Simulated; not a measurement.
**InRh: straining the crystal, uniaxial strain along c**

An exercise on one series of results from a longer session: the logs are not shown, and one member is left open.

Program: an electronic-structure code. Level of theory: DFT PBEsol, scalar-relativistic, plane waves, PAW. These are calculated values, not measurements.

2 further runs of the same task are left out: 2 set aside as unsound or not needed.

### The starting structure

It takes space group Pm-3m (No. 221, cubic). Conventional cell: a = 3.189 Å, b = 3.189 Å, c = 3.189 Å, α = 90.00°, β = 90.00°, γ = 90.00°. Around In (site symmetry m-3m) lie 8 Rh at 2.76 Å. Around Rh (site symmetry m-3m) lie 8 In at 2.76 Å.

Coordinates:

```
In Rh
1.0
     3.18916    0.00000    0.00000
     0.00000    3.18916    0.00000
     0.00000    0.00000    3.18916
In Rh
1 1
Direct
  0.50000 0.50000 0.50000
  0.00000 0.00000 0.00000
```

It is the result of an earlier relaxation at this level (volume 16.22 Å³/atom; gap on the mesh: none (metal)).

The unstrained cell comes from an earlier run at this level (2 atoms, E(σ→0) -11865.0157 eV, gap none (metal)).

The first run:

Contents of input.yaml:

```yaml
crystal:
  lattice:
    - [3.2051008528, 0.0, 0.0]
    - [0.0, 3.2051008528, 0.0]
    - [0.0, 0.0, 3.1253719759]
  atoms:
    - { symbol: In, position: [0.5, 0.5, 0.5] }
    - { symbol: Rh, position: [0.0, 0.0, 0.0] }
basis:
  ecutwfc: 420
kpoints:
  mp_grid: { grid: [16, 16, 16] }
hamiltonian:
  xc: pbesol
scf:
  occupations: { method: gaussian, width: 0.1 }
output:
  forces: true
  stress: true
  eigenvalues: true
relax:
  adjacent_minimum: "off"
  f_tol: 0.008
  max_steps: 40
  cell: { stress_tol: 0.015, fix: [c, angles] }
```

Run with:

```console
dft run input.yaml --threads 1 --pin off --max-ram 2560MiB --backend cpu --events-out ev --progress --plain --runs-dir out
```

Among the steps run: At -2.0 %; Strain +2.0 %; At -4.0 %; The cell strained by +4.0 %; At -6.0 %; The cell strained by +6.0 %.

One of the session's tables, all rows but one given; the rest of the session is left out.

Lengths are those of the vectors of the cell that was run; stresses in GPa:

```
strain (%)  ΔE (meV/atom)  a (Å)  b (Å)  c (Å)
      -6.0           18.4  3.267  3.267  2.998
      -4.0            5.4  3.243  3.243  3.062
      -2.0              ?      ?      ?      ?
      +0.0            0.0  3.189  3.189  3.189
      +2.0           -2.5  3.153  3.153  3.253
      +4.0           -4.6  3.126  3.126  3.317
      +6.0           -4.1  3.100  3.100  3.381
```

**Question.** Estimate the row for strain (%) = -2.0.

Worked estimate for «ΔE (meV/atom)». A straight line through the neighbours (-4.0, 5.4) and (0.0, 0.0) gives 5.4 + (0.0 − 5.4) × (-2.0 + 4.0) / (0.0 + 4.0) = 2.7; a parabola fitted to 4 rows on both sides gives 1.0.

The run gave: ΔE (meV/atom): 0.1; a (Å): 3.218; b (Å): 3.218; c (Å): 3.125. In «ΔE (meV/atom)» the line misses by +2.6 and the parabola by +0.9.

ΔE is over the unstrained cell. Stress in GPa, positive in compression, on the Cartesian axes of the input. 

Wall times with 2 atoms in the input: PBEsol single point, 5.8 s; PBEsol cell relaxation (7 runs), 19 s to 1.9 min each. They ran on one thread of Arm Neoverse V1. Each time covers all that its run computed. The hosts were shared, and the program was a development build.
